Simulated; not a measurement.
## TiCo3 under changes of volume

One of the cells (11.384 Å³/atom); the others are scaled copies at fixed shape and fractional positions:

```
CELL_PARAMETERS angstrom
3.57100 0.00000 0.00000
0.00000 3.57100 0.00000
0.00000 0.00000 3.57100
ATOMIC_POSITIONS crystal
Co 0.50000 0.50000 0.00000
Co 0.50000 0.00000 0.50000
Co 0.00000 0.50000 0.50000
Ti 0.00000 0.00000 0.00000
```

```yaml
Program: an electronic-structure code
Functional: PBE
Potentials_or_basis: all-electron LAPW, scalar-relativistic
Cutoff: 298 eV (chosen from the basis error)
Basis_error_allowed: 0.001 eV/atom
k_mesh: 8 × 8 × 8
Occupations: fermi-dirac, width 0.05 eV
Spin: collinear spin, ferromagnetic start
Starting_moments: "[2.0, 2.0, 2.0, 1.0] μB"
```

```csv
volume (Å³/atom),energy over the lowest point (meV/atom),pressure (GPa),moment (μB per cell)
10.701,?,?,?
10.929,25.93,10.8,0.56
11.157,14.26,5.8,0.71
11.384,5.21,5.6,2.57
11.612,0.00,1.6,2.63
11.840,0.45,-2.2,2.67
12.067,6.02,-5.5,2.71
```

**Question.** What does the run at 10.701 Å³/atom give?

**Answer.** Energy over the lowest point 45.19 meV/atom; pressure 16.5 GPa; moment 0.41 μB per cell.

Worked out: A Birch-Murnaghan fit of order 3 (a polynomial in V^(-2/3)) to the other rows has its minimum at 11.73 Å³/atom with B0 = V·E''(V) = 198 GPa (rough, since the energies scatter). It gives 38.91 meV/atom at 10.701 Å³/atom, against the run's 45.19, and -dE/dV = 9.1 GPa, against 16.5. The moment follows no smooth curve through the other rows.

Energies are extrapolated to zero smearing.

Caveats: the starting moments weren't kept.

The runs don't all hold the same shells in valence.

Cost: 7 timed runs behind this (PBE single point; inputs of 4 atoms) took 17 to 98 s of wall time each (median 18 s), on 4 threads of Arm Neoverse V2. Launch command: `dft run input.yaml --threads 4 --pin off --max-ram 12288MiB --backend cpu --events-out ev --progress --plain --runs-dir out`. The hosts were shared with other jobs. The program was a development build.
